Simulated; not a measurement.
# Zr2Ni (I4/mcm): equation of state, part 2 of 2

## (3) Single point, PBE, collinear spin, ferromagnetic start, 17.73 Å³/atom (volume scaled by 0.96)

input.yaml

```yaml
crystal:
  lattice:
    - [-3.1999101664, 3.1999101664, 2.5972172597]
    - [3.1999101664, -3.1999101664, 2.5972172597]
    - [3.1999101664, 3.1999101664, -2.5972172597]
  atoms:
    - { symbol: Zr, position: [0.3359, 0.1641, 0.5] }
    - { symbol: Zr, position: [0.8359, 0.3359, 0.1718] }
    - { symbol: Zr, position: [0.6641, 0.8359, 0.5] }
    - { symbol: Zr, position: [0.1641, 0.6641, 0.8282] }
    - { symbol: Ni, position: [0.25, 0.25, 0.0], spin: 1.0 }
    - { symbol: Ni, position: [0.75, 0.75, 0.0], spin: 1.0 }
hamiltonian:
  xc: pbe
  pseudopotentials: { kind: paw }
magnetization:
  spin_polarized: true
kpoints:
  mp_grid: { grid: [7, 7, 7] }
scf:
  occupations: { method: fermi_dirac, width: 0.05 }
output:
  forces: true
  stress: true
  eigenvalues: true
  write_density: true
  write_potential: true
  elf: true
  volumetric_format: npy
```

Potentials or basis: built-in PAW.

Run with:

```console
> dft run input.yaml --threads 2 --pin off --max-ram 5120MiB --backend cpu --events-out ev --progress --plain --runs-dir out
```

It took 15 s on 2 threads of INTEL XEON PLATINUM 8581C at 2.10GHz (Emerald Rapids), shared host; peak memory 0.69 GiB.

It converged, with:

```yaml
Free_energy: -28416.7538 eV
Pressure: 5.5 GPa
Largest_force: 0.126 eV/Å
Band_gap_on_the_k_mesh: none (metal or under the smearing width)
Net_moment: 0.00 μB per cell
Absolute_moment: 0.00 μB per cell
```

Caveat: the starting moments weren't kept.

## (4) Single point, PBE, collinear spin, ferromagnetic start, 18.10 Å³/atom (volume scaled by 0.98)

input.yaml, as its differences from that of step 3:

```diff
@@ -2,5 +2,5 @@
   lattice:
-    - [-3.1999101664, 3.1999101664, 2.5972172597]
-    - [3.1999101664, -3.1999101664, 2.5972172597]
-    - [3.1999101664, 3.1999101664, -2.5972172597]
+    - [-3.2219792098, 3.2219792098, 2.6151296689]
+    - [3.2219792098, -3.2219792098, 2.6151296689]
+    - [3.2219792098, 3.2219792098, -2.6151296689]
   atoms:
@@ -25,5 +25 @@
   eigenvalues: true
-  write_density: true
-  write_potential: true
-  elf: true
-  volumetric_format: npy
```

Run with:

```console
> dft run input.yaml --threads 2 --pin off --max-ram 5120MiB --backend cpu --events-out ev --progress --plain --runs-dir out
```

It took 12 s on 2 threads of INTEL XEON PLATINUM 8581C at 2.10GHz (Emerald Rapids), shared host; peak memory 0.7 GiB.

It converged, with:

| Property | Result |
| --- | --- |
| Free energy | -28416.8096 eV |
| Pressure | 2.6 GPa |
| Largest force | 0.085 eV/Å |
| Band gap on the k mesh | none (metal or under the smearing width) |
| Net moment | 0.00 μB per cell |
| Absolute moment | 0.00 μB per cell |

Caveat: the starting moments weren't kept.

## (5) Single point, PBE, collinear spin, ferromagnetic start, 18.47 Å³/atom

input.yaml, as its differences from that of step 4:

```diff
@@ -2,5 +2,5 @@
   lattice:
-    - [-3.2219792098, 3.2219792098, 2.6151296689]
-    - [3.2219792098, -3.2219792098, 2.6151296689]
-    - [3.2219792098, 3.2219792098, -2.6151296689]
+    - [-3.24375, 3.24375, 2.6328]
+    - [3.24375, -3.24375, 2.6328]
+    - [3.24375, 3.24375, -2.6328]
   atoms:
```

Run with:

```console
> dft run input.yaml --threads 2 --pin off --max-ram 5120MiB --backend cpu --events-out ev --progress --plain --runs-dir out
```

Run time: 13 s. Hardware: 2 threads of INTEL XEON PLATINUM 8581C at 2.10GHz (Emerald Rapids), shared host; peak memory 0.7 GiB.

Results (log left out):

```yaml
Free_energy: -28416.8282 eV
Pressure: 0.1 GPa
Largest_force: 0.049 eV/Å
Band_gap_on_the_k_mesh: none (metal or under the smearing width)
Net_moment: 0.00 μB per cell
Absolute_moment: 0.00 μB per cell
```

Caveat: the starting moments weren't kept.

## (6) Single point, PBE, collinear spin, ferromagnetic start, 18.84 Å³/atom (volume scaled by 1.02)

input.yaml, as its differences from that of step 5:

```diff
@@ -2,5 +2,5 @@
   lattice:
-    - [-3.24375, 3.24375, 2.6328]
-    - [3.24375, -3.24375, 2.6328]
-    - [3.24375, 3.24375, -2.6328]
+    - [-3.2652324141, 3.2652324141, 2.6502362697]
+    - [3.2652324141, -3.2652324141, 2.6502362697]
+    - [3.2652324141, 3.2652324141, -2.6502362697]
   atoms:
@@ -25 +25,5 @@
   eigenvalues: true
+  write_density: true
+  write_potential: true
+  elf: true
+  volumetric_format: npy
```

Potentials or basis: built-in PAW.

Run with:

```console
> dft run input.yaml --threads 2 --pin off --max-ram 5120MiB --backend cpu --events-out ev --progress --plain --runs-dir out
```

It took 16 s on 2 threads of INTEL XEON PLATINUM 8581C at 2.10GHz (Emerald Rapids), shared host; peak memory 0.7 GiB.

It converged, with:

```yaml
Free_energy: -28416.8131 eV
Pressure: -2.2 GPa
Largest_force: 0.017 eV/Å
Band_gap_on_the_k_mesh: none (metal or under the smearing width)
Net_moment: 0.00 μB per cell
Absolute_moment: 0.00 μB per cell
```

Caveat: the starting moments weren't kept.

## (7) Single point, PBE, collinear spin, ferromagnetic start, 19.21 Å³/atom (volume scaled by 1.04)

input.yaml, as its differences from that of step 6:

```diff
@@ -2,5 +2,5 @@
   lattice:
-    - [-3.2652324141, 3.2652324141, 2.6502362697]
-    - [3.2652324141, -3.2652324141, 2.6502362697]
-    - [3.2652324141, 3.2652324141, -2.6502362697]
+    - [-3.2864358161, 3.2864358161, 2.6674460784]
+    - [3.2864358161, -3.2864358161, 2.6674460784]
+    - [3.2864358161, 3.2864358161, -2.6674460784]
   atoms:
@@ -25,5 +25 @@
   eigenvalues: true
-  write_density: true
-  write_potential: true
-  elf: true
-  volumetric_format: npy
```

Run with:

```console
> dft run input.yaml --threads 2 --pin off --max-ram 5120MiB --backend cpu --events-out ev --progress --plain --runs-dir out
```

Wall time 13 s (2 threads of INTEL XEON PLATINUM 8581C at 2.10GHz (Emerald Rapids), shared host); peak memory 0.71 GiB.

Results (log left out):

| Quantity | Value |
| --- | --- |
| Free energy | -28416.7673 eV |
| Pressure | -4.3 GPa |
| Largest force | 0.012 eV/Å |
| Band gap on the k mesh | none (metal or under the smearing width) |
| Net moment | 0.00 μB per cell |
| Absolute moment | 0.00 μB per cell |

Caveat: the starting moments weren't kept.

## (8) Single point, PBE, collinear spin, ferromagnetic start, 19.58 Å³/atom (volume scaled by 1.06)

input.yaml, as its differences from that of step 7:

```diff
@@ -2,5 +2,5 @@
   lattice:
-    - [-3.2864358161, 3.2864358161, 2.6674460784]
-    - [3.2864358161, -3.2864358161, 2.6674460784]
-    - [3.2864358161, 3.2864358161, -2.6674460784]
+    - [-3.3073690927, 3.3073690927, 2.6844366389]
+    - [3.3073690927, -3.3073690927, 2.6844366389]
+    - [3.3073690927, 3.3073690927, -2.6844366389]
   atoms:
@@ -25 +25,5 @@
   eigenvalues: true
+  write_density: true
+  write_potential: true
+  elf: true
+  volumetric_format: npy
```

Potentials or basis: built-in PAW.

Run with:

```console
> dft run input.yaml --threads 2 --pin off --max-ram 5120MiB --backend cpu --events-out ev --progress --plain --runs-dir out
```

Output:

```text
Warning: RAYON_NUM_THREADS=2 ignored (pool sized by the plan → 2); use --threads N
Engine: dft, x86_64-unknown-linux-gnu
Pseudopotentials: kind: paw
Pseudopotential: Zr, paw, valence charge 12, recommended cutoff 420 eV (normal), Zr.paw
Pseudopotential: Ni, paw, valence charge 18, recommended cutoff 420 eV (normal), Ni.paw
[... 68 lines left out ...]
  atom   1  Zr     0.02722344    -0.02722344     0.00000000
  atom   2  Zr    -0.02722344    -0.02722344     0.00000000
  atom   3  Zr    -0.02722344     0.02722344     0.00000000
  atom   4  Zr     0.02722344     0.02722344     0.00000000
  atom   5  Ni    -0.00000000     0.00000000     0.00000000
  atom   6  Ni    -0.00000000    -0.00000000     0.00000000
  max |Σ_I F_I| component: 1.04e-17 eV/Å
--- Stress (GPa, compression-positive) ---
       -6.308975       0.000000       0.000000
        0.000000      -6.308975       0.000000
        0.000000       0.000000      -6.151711
  P = ⅓ Tr σ = -6.2566 GPa (-62.566 kbar)
--- Band table (eV; the first three rows and the last of 80) ---
  k-point 0 ↑: bands = ["-89.0329", "-89.0291", "-49.4717", "-49.4227", "-49.4074", "-49.4074", "-49.4030", "-49.4030", "-34.4463", "-34.3775", "-34.3123", "-34.3123", "-12.6899", "-12.6080", "-12.5965", "-12.5965", "-12.5143", "-12.5143", "-12.3926", "-12.3208", "-12.3067", "-12.1216", "-12.1216", "-12.0744", "7.8600", "10.7717", "11.0102", "11.3053", "11.3053", "11.8604", "12.1561", "12.1731", "12.2339", "12.7839", "12.7839", "12.9090", "13.4398", "13.4398", "13.4658", "14.0491", "14.0491", "14.2231", "14.2824", "14.4802", "14.4802", "14.7465", "15.8263", "15.9139", "15.9271", "16.4233", "16.4233", "17.9423"]
  k-point 1 ↑: bands = ["-89.0329", "-89.0291", "-49.4717", "-49.4227", "-49.4074", "-49.4074", "-49.4030", "-49.4030", "-34.4415", "-34.3776", "-34.3169", "-34.3123", "-12.6755", "-12.6319", "-12.6158", "-12.5973", "-12.5112", "-12.4770", "-12.3822", "-12.3199", "-12.2947", "-12.1527", "-12.1222", "-12.0806", "8.0399", "10.8623", "10.9100", "11.3592", "11.3772", "11.7709", "12.0767", "12.1468", "12.1612", "12.7912", "12.7980", "12.8302", "13.3038", "13.4531", "13.5419", "13.8896", "14.0696", "14.1372", "14.2657", "14.4680", "14.5010", "14.7839", "15.8727", "16.0730", "16.0883", "16.3126", "16.3393", "18.0457"]
  k-point 2 ↑: bands = ["-89.0329", "-89.0291", "-49.4717", "-49.4227", "-49.4075", "-49.4074", "-49.4030", "-49.4030", "-34.4296", "-34.3773", "-34.3291", "-34.3123", "-12.6580", "-12.6513", "-12.6282", "-12.5991", "-12.4965", "-12.4328", "-12.3783", "-12.3362", "-12.2385", "-12.2251", "-12.1249", "-12.0995", "8.5371", "10.7720", "11.0903", "11.3579", "11.5233", "11.5414", "11.8121", "12.1462", "12.1593", "12.3594", "12.8057", "12.8693", "13.1365", "13.4410", "13.5434", "13.7884", "13.8826", "13.9951", "14.4371", "14.4405", "14.5715", "14.7358", "16.0134", "16.1449", "16.1674", "16.4699", "16.5059", "17.8078"]
  k-point 39 ↓: bands = ["-89.0329", "-89.0290", "-49.4717", "-49.4227", "-49.4075", "-49.4075", "-49.4030", "-49.4030", "-34.3821", "-34.3745", "-34.3464", "-34.3451", "-12.7947", "-12.6871", "-12.5878", "-12.4847", "-12.4694", "-12.4136", "-12.3619", "-12.2751", "-12.2515", "-12.2477", "-12.1600", "-12.1489", "10.0598", "11.1446", "11.1769", "11.3008", "11.4635", "11.7836", "11.8552", "11.9791", "12.0372", "12.1015", "12.1056", "12.2699", "12.7996", "12.8160", "13.6393", "13.6533", "13.7106", "13.8733", "14.1808", "14.8392", "15.2243", "15.3456", "15.4423", "15.7522", "16.4269", "16.8221", "17.1061", "17.2280"]
```

Run time: 15 s. Hardware: 2 threads of INTEL XEON PLATINUM 8581C at 2.10GHz (Emerald Rapids), shared host; peak memory 0.71 GiB.

What came out:

| Quantity | Value |
| --- | --- |
| Free energy | -28416.6938 eV |
| Pressure | -6.3 GPa |
| Largest force | 0.038 eV/Å |
| Band gap on the k mesh | none (metal or under the smearing width) |
| Net moment | 0.00 μB per cell |
| Absolute moment | 0.00 μB per cell |

Caveat: the starting moments weren't kept.

## (9) Equation of state, PBE, collinear spin, ferromagnetic start

Potentials or basis: built-in PAW.

This step only gathers the single runs of the series.

Results:

* Equilibrium volume: 18.48 Å³/atom
* Bulk modulus at fixed shape and positions: 121 GPa
* Pressure derivative of the bulk modulus: 3.8

Energy against volume, from the lowest point:
```csv
volume (Å³/atom),energy (meV/atom)
17.360,28.50
17.729,12.39
18.099,3.10
18.468,0.00
18.837,2.52
19.207,10.14
19.576,22.39
```

Caveat: the cell was scaled at fixed shape and fractional positions, which overstates the stiffness of a crystal with free parameters, most of all of layers and chains.
